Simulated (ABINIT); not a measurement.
# NbTe2 (P-3m1) in ABINIT: relaxation of cell and atoms with r2SCAN

Aim: the relaxation of cell and atoms of NbTe2 with r2SCAN.

All numbers are computed with ABINIT 10.8.3 (patched build); they aren't measurements. Logs are shortened: lines on timing, memory, paths and dates and some standing lists are left out, and cuts for length are marked. The log counts tension as positive stress, the text compression.

**1. Starting point**

It takes space group P-3m1 (No. 164, trigonal). Conventional cell: a = 3.720 Å, b = 3.720 Å, c = 7.148 Å, α = 90.00°, β = 90.00°, γ = 120.00°. Te (site symmetry 3m) is surrounded by 3 Nb at 2.81 Å. Around Nb (site symmetry -3m) lie 6 Te at 2.81 Å.

Measurements of this composition are mostly on another form, of space group No. 12.

**2. Relaxation of cell and atoms, r2SCAN**

run.abi

```
pp_dirpath "./"
pseudos "Te.GGA_PBE-JTH.xml, Nb.GGA_PBE-JTH.xml"

acell 3*1.0 Angstrom
rprim
     3.7204640793     0.0000000000     0.0000000000
    -1.8602320396     3.2220164065     0.0000000000
     0.0000000000     0.0000000000     7.1482664684
ntypat 2
znucl 52 41
natom 3
typat 1 1 2
xred
     0.3333333333     0.6666666667     0.2543677700
     0.6666666667     0.3333333333     0.7456322300
     0.0000000000     0.0000000000     0.0000000000
chkprim 0
chksymtnons 0
tolsym 1.0e-6

ecut 517.016339 eV
pawecutdg 38.0

kptopt 1
ngkpt 8 8 4
nshiftk 1
shiftk 0.0 0.0 0.0

ixc -497498
usekden 1
pawxcdev 0

nband 17
occopt 3
tsmear 0.00183747

nstep 100
tolvrs 1.0e-7

iomode 3
prtwf 0
prtden 0
prteig 0
prtebands 0
enunit 2

ionmov 2
ntime 60
tolmxf 0.0001
optcell 2
dilatmx 1.08
ecutsm 0.5
```

Potentials or basis: JTH PAW PBE v2.0.

Started as:

```console
$ mpirun --bind-to none -np 4 abinit run.abi > log 2>&1
```

run.abo:

```text
.Version 10.8.3 of ABINIT
 Symmetries : space group P-3 m 1 (#164); Bravais hP (primitive hexag.)
================================================================================
 Values of the parameters that define the memory need of the present run
     intxc =       0    ionmov =       2      iscf =      17    lmnmax =      18
     lnmax =       6     mgfft =      60  mpssoang =       3    mqgrid =    4049
     natom =       3  nloc_mem =       2    nspden =       1   nspinor =       1
    nsppol =       1      nsym =      12    n1xccc =       1    ntypat =       2
    occopt =       3   xclevel =       2
       mpw =        2900          nfft =       54000          nkpt =          35
Pmy_natom=         1
 PAW method is used; the additional fine FFT grid is defined by:
   mgfftf=        90    nfftf =    182250
================================================================================
================================================================================

--------------------------------------------------------------------------------
------------- Echo of variables that govern the present computation ------------
--------------------------------------------------------------------------------
 -outvars: echo values of preprocessed input variables --------
            acell      1.8897261259E+00  1.8897261259E+00  1.8897261259E+00 Bohr
              amu      1.27600000E+02  9.29063800E+01
          chkprim           0
      chksymtnons           0
          dilatmx      1.08000000E+00
             ecut      1.90000000E+01 Hartree
           ecutsm      5.00000000E-01 Hartree
           enunit           2
           ionmov           2
              ixc     -497498
         kptrlatt        8    0    0      0    8    0      0    0    4
          kptrlen      5.40330636E+01
            natom           3
            nband          17
            ngfft          30      30      60
          ngfftdg          45      45      90
             nkpt          35
            nstep         100
             nsym          12
            ntime          60
           ntypat           2
           occopt           3
          optcell           2
        pawecutdg      3.80000000E+01 Hartree
         pawxcdev           0
           prtden           0
        prtebands           0
           prteig           0
          prtkden           1
            prtwf           0
            rprim      3.7204640793E+00  0.0000000000E+00  0.0000000000E+00
                      -1.8602320396E+00  3.2220164065E+00  0.0000000000E+00
                       0.0000000000E+00  0.0000000000E+00  7.1482664684E+00
          spgroup         164
           tolmxf      1.00000000E-04
           tolsym      1.00000000E-06
           tolvrs      1.00000000E-07
           tsmear      1.83747000E-03 Hartree
            typat      1  1  2
          usekden           1
           useylm           1
[... 1564 lines left out ...]
 Fermi (or HOMO) energy (hartree) =  -0.09538   Average Vxc (hartree)=  -0.38651
 Eigenvalues (hartree) for nkpt=  35  k points:
 kpt#   1, nband= 17, wtk=  0.00391, kpt=  0.0000  0.0000  0.0000 (reduced coord)
  -2.20831   -1.30139   -1.30139   -1.30036   -0.58036   -0.53419   -0.30760   -0.18662
  -0.18662   -0.12474   -0.11125   -0.09748   -0.09748   -0.06620   -0.06620    0.03418
   0.03418
      occupation numbers for kpt#   1
   2.00000    2.00000    2.00000    2.00000    2.00000    2.00000    2.00000    2.00000
   2.00000    2.00000    1.99964    1.51657    1.51657    0.00000    0.00000    0.00000
   0.00000
 prteigrs : prtvol=0 or 1, do not print more k-points.

 Fermi (or HOMO) energy (eV) =  -2.59543   Average Vxc (eV)= -10.51740
 Eigenvalues (   eV  ) for nkpt=  35  k points:
 kpt#   1, nband= 17, wtk=  0.00391, kpt=  0.0000  0.0000  0.0000 (reduced coord)
 -60.09105  -35.41250  -35.41250  -35.38451  -15.79240  -14.53599   -8.37027   -5.07818
  -5.07818   -3.39437   -3.02715   -2.65259   -2.65259   -1.80146   -1.80146    0.93004
   0.93004
 prteigrs : prtvol=0 or 1, do not print more k-points.

--- !EnergyTerms
iteration_state     : {dtset: 1, itime: 13, icycle: 1, }
comment             : Components of total free energy in Hartree
kinetic             :  1.78865868460684E+01
hartree             :  2.40223107290725E+01
xc                  : -1.41964764484807E+01
Ewald energy        : -4.79330305563020E+01
psp_core            :  1.03258143114597E+01
local_psp           : -7.58256567414841E+01
PAW spherical_terms :  7.07777263006319E+01
internal            : -1.49427255590344E+01
'-kT*entropy'       : -7.37526064975665E-04
total_energy        : -1.49434630850994E+01
total_energy_eV     : -4.06632345861198E+02
...

--- !EnergyTermsDC
iteration_state     : {dtset: 1, itime: 13, icycle: 1, }
comment             : '"Double-counting" decomposition of free energy'
band_energy         : -1.69752978226541E+01
Ewald energy        : -4.79330305563020E+01
psp_core            :  1.03258143114597E+01
xc_dc               : -2.38268465507346E+01
PAW spherical_terms :  6.34666734972890E+01
internal            : -1.49426871209419E+01
'-kT*entropy'       : -7.37526064975665E-04
total_energy_dc     : -1.49434246470069E+01
total_energy_dc_eV  : -4.06631299907416E+02
...

--- !EnergyTermsWithPAWCore
iteration_state     : {dtset: 1, itime: 13, icycle: 1, }
comment             : 'Components of total free energy, including PAW core contributions'
Total energy        : -1.74107517665615E+04
Total energy DC     : -1.74107517281235E+04
Total energy (eV)   : -4.73770691152802E+05
Total energy DC (eV): -4.73770690106849E+05
...

 rms coord change=  9.7650E-04   atom, delta coord (reduced):
     1        0.000000000000     -0.000000000000      0.002071459973
     2       -0.000000000000      0.000000000000     -0.002071459973
     3        0.000000000000      0.000000000000     -0.000000000000

 Cartesian components of stress tensor (hartree/bohr^3)
  sigma(1 1)= -2.21657081E-07  sigma(3 2)=  0.00000000E+00
  sigma(2 2)= -2.21656618E-07  sigma(3 1)=  0.00000000E+00
  sigma(3 3)= -6.93074616E-08  sigma(2 1)= -2.80447110E-13

-Cartesian components of stress tensor (GPa)         [Pressure=  5.0273E-03 GPa]
- sigma(1 1)= -6.52137649E-03  sigma(3 2)=  0.00000000E+00
- sigma(2 2)= -6.52136286E-03  sigma(3 1)=  0.00000000E+00
- sigma(3 3)= -2.03909592E-03  sigma(2 1)= -8.25103883E-09

== END DATASET(S) ==============================================================
================================================================================

 -outvars: echo values of variables after computation  --------
            acell      7.0328944904E+00  7.0328944903E+00  1.3338524320E+01 Bohr
           etotal     -1.4943424647E+01
            fcart     -1.0209718447E-28 -5.8945836939E-29  7.5966822767E-07
                      -1.0209718447E-28 -5.8945836939E-29 -7.5966822767E-07
                       2.0419436895E-28  1.1789167388E-28 -0.0000000000E+00
            rprim      1.0000000000E+00  0.0000000000E+00  0.0000000000E+00
                      -4.9999999999E-01  8.6602540379E-01  0.0000000000E+00
                       0.0000000000E+00  0.0000000000E+00  1.0000000000E+00
           strten     -2.2165708147E-07 -2.2165661837E-07 -6.9307461558E-08
                       0.0000000000E+00  0.0000000000E+00 -2.8044710952E-13
           xangst      3.3344527393E-11  2.1486941793E+00  1.8100617114E+00
                       1.8608237443E+00  1.0743470896E+00  5.2483813810E+00
                       6.0534182487E-28  1.2060972579E-27 -6.4878803875E-21
             xred      3.3333333333E-01  6.6666666667E-01  2.5643922997E-01
                       6.6666666667E-01  3.3333333333E-01  7.4356077003E-01
                       3.4975972479E-28  3.7421092602E-28 -9.1916592690E-22
 Calculation completed.
```

It took 7 min on 4 MPI ranks of Arm Neoverse V2, shared host; peak memory 0.72 GiB.

What came out:

| Item | Value |
| --- | --- |
| Free energy | -406.6313 eV |
| Relaxed volume | 28.22 Å³/atom |
| Relaxed cell | a = 3.722 Å, b = 3.722 Å, c = 7.058 Å, α = 90.00°, β = 90.00°, γ = 120.00° |
| Space group after relaxing (to 0.05 Å) | P-3m1 (No. 164) |
| Energy gained by relaxing | 0.4 meV/atom |
| Ionic steps | 13 |
| Pressure after relaxing | 0.0 GPa |
| Band gap on the k mesh | none (metal or under the smearing width) |
| Valence electrons inside the program's atomic spheres | Te 3.16; Nb 10.06 |

Step by step:
| step | energy change (eV) | largest force (eV/Å) | pressure (GPa) | volume (Å³) |
| --- | --- | --- | --- | --- |
| 1 | 0.0000 | 0.0646 | -0.41 | 85.69 |
| 2 | -0.0003 | 0.0391 | -0.27 | 85.58 |
| 3 | -0.0006 | 0.0147 | 0.01 | 85.36 |
| 4 | -0.0006 | 0.0178 | 0.02 | 85.34 |
| 5 | -0.0007 | 0.0339 | 0.05 | 85.27 |
| 6 | -0.0008 | 0.0347 | 0.01 | 85.23 |
| 7 | -0.0008 | 0.0277 | -0.04 | 85.22 |
| 8 | -0.0009 | 0.0149 | -0.10 | 85.20 |
| 9 | -0.0009 | 0.0027 | -0.13 | 85.15 |
| 10 | -0.0010 | 0.0090 | -0.16 | 85.01 |
| 11 | -0.0011 | 0.0211 | -0.08 | 84.64 |
| 12 | -0.0011 | 0.0097 | -0.06 | 84.70 |
| 13 | -0.0011 | 0.0000 | 0.01 | 84.67 |

Final structure:
```xyz
3
Lattice="3.7216 0.0000 0.0000 -1.8608 3.2230 0.0000 0.0000 0.0000 7.0584" Properties=species:S:1:pos:R:3 pbc="T T T"
Te    0.0000    2.1487    1.8101
Te    1.8608    1.0743    5.2484
Nb    0.0000    0.0000    0.0000
```

Levels at points of the mesh, in eV from the Fermi level:
```tsv
k point	band 11	band 12	band 13	band 14	band 15	band 16
(0.00, 0.00, 0.00)	-0.43	-0.06	-0.06	0.79	0.79	3.53
(0.50, 0.00, 0.00)	-2.73	-1.15	-0.79	1.40	1.91	2.99
(0.00, 0.00, 0.50)	-0.07	-0.07	0.52	0.63	0.63	3.85
(0.50, 0.00, 0.50)	-1.72	-1.17	-0.85	1.40	1.97	3.20
```

Caveat: totals of a meta-GGA on PAW files have another zero than those of a GGA; the PAW data sets were made with another functional, which shifts forces and pressure a little.
